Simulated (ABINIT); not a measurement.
Runs of ABINIT 10.8.3 (patched build) on NbB2. It takes space group P6/mmm (No. 191, hexagonal). The conventional cell has a = 3.086 Å, b = 3.086 Å, c = 3.306 Å, α = 90.00°, β = 90.00°, γ = 120.00°. Nb (site symmetry 6/mmm) has 12 B at 2.43 Å as nearest neighbours. B (site symmetry -6m2) is surrounded by 3 B at 1.78 Å. 

```csv
task,level,potentials or basis,spin,cell,k mesh,cutoff (eV),dispersion computed by,fine-grid cutoff,cell freedom (optcell),cutoff smearing ecutsm (Ha),optimiser (ionmov),gap on the mesh (eV),pressure (GPa),V0 of scaled cells (Å³/atom),B0 (GPa)
equation of state,revPBE+D4,JTH PAW PBE v2.0,off,as given,10 × 10 × 8,435,dftd4 4.3.1,870.764 eV,-,-,-,-,-,8.92,307
band structure,WC,JTH PAW PBE v2.0,"SOC, no magnetisation",as given,10 × 10 × 8,435,-,870.764 eV,-,-,-,none,(b),-,-
relaxation of cell and atoms,PBE+D2,JTH PAW PBE v2.0,off,relaxed to 5 GPa,10 × 10 × 8,435,-,870.764 eV,2,0.5,2,none,5.1,-,-
equation of state,LDA,JTH PAW LDA v2.0,off,as given,10 × 10 × 8,571,-,1142.88 eV,-,-,-,-,-,(a),315
equation of state,PBE,JTH PAW PBE v2.0,off,as given,10 × 10 × 8,435,-,870.764 eV,-,-,-,-,-,9.28,288
single point,PBEsol,JTH PAW PBE v2.0,off,as given,13 × 13 × 10,435,-,870.764 eV,-,-,-,none,0.1,-,-
band structure,PBEsol,PseudoDojo NC SR PBEsol v0.4.1 standard,off,as given,10 × 10 × 8,1116,-,-,-,-,-,none,1.0,-,-
band structure,LDA,JTH PAW LDA v2.0,"SOC, no magnetisation",as given,10 × 10 × 8,408,-,816.342 eV,-,-,-,none,-,-,-
```

Alike in all rows: smearing fermi-dirac 0.05 eV.

Fill in the values left out.

(a) 8.94; (b) 1.1.

Caveats: the atomic spheres overlap (some runs); pressures at fixed basis lie under the slope of the energies (some runs); the cell was scaled at fixed shape and fractional positions, which overstates the stiffness of a crystal with free parameters, most of all of layers and chains (some runs); the PAW data sets were made with another functional, which shifts forces and pressure a little (some runs); pairwise dispersion overbinds metals, which lowers pressure and volume (some runs).

A k mesh can miss the band edges, and rows without SOC leave out spin-orbit coupling on Nb.

A gap of «none» marks a metal or a gap under the smearing width.

Run times: 8 timed runs behind this (inputs of 3 atoms) took 32 s to 2.1 min of wall time each (median 98 s), on one thread of Arm Neoverse V2. Of these: PBEsol single point, 32 s; PBE+D2 cell relaxation, 71 s; PBE equation of state, 92 s; WC band structure with spin-orbit coupling, 1.7 min; LDA equation of state, 1.9 min; revPBE+D4 equation of state, 2.1 min. The times give a sense of scale, and aren't a controlled comparison. The hosts were shared with other jobs.
